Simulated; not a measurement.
FeBiO3: the effect of strain

The system is FeBiO3.

```xyz
5
Lattice="2.7290 1.6078 2.2976 -2.7290 1.6078 2.2976 0.0000 -3.2155 2.2976" Properties=species:S:1:pos:R:3 pbc="T T T"
Bi    0.0000    0.0000    0.0000
Fe    0.0000    0.0000    3.4463
O     0.0000    1.6078    2.2976
O     1.3645   -0.8039    2.2976
O    -1.3645   -0.8039    2.2976
```

The cell isn't the ideal one: strained by -2 %.

Alike in all runs:

```yaml
Program: an electronic-structure code
Task: single point
Functional: PBE
Potentials_or_basis: built-in PAW
Cutoff: "420 eV (not typed: the program's choice for these potentials)"
k_mesh: 5 × 5 × 5
Occupations: fermi-dirac, width 0.05 eV
Spin: collinear spin, ferromagnetic start
Starting_moments: "[0.0, 3.0, 0.0, 0.0, 0.0] μB"
```

| strain | pressure (GPa) | moment (μB) |
| --- | --- | --- |
| -0.02 | ? | ? |
| -0.01 | -7.8 | 3.40 |
| 0.01 | -10.4 | 3.42 |

What does the run with strain -0.02 give?

Pressure -6.5 GPa; moment 3.37 μB.

Caveats: a cell with one magnetic atom can't hold antiferromagnetic order, which such compounds often take.

Run times: 3 timed runs behind this (PBE single point; inputs of 5 atoms) needed 8.1 to 9.3 s of wall time each, on 2 threads of Arm Neoverse V1. The hosts were shared with other jobs. The program was a development build.
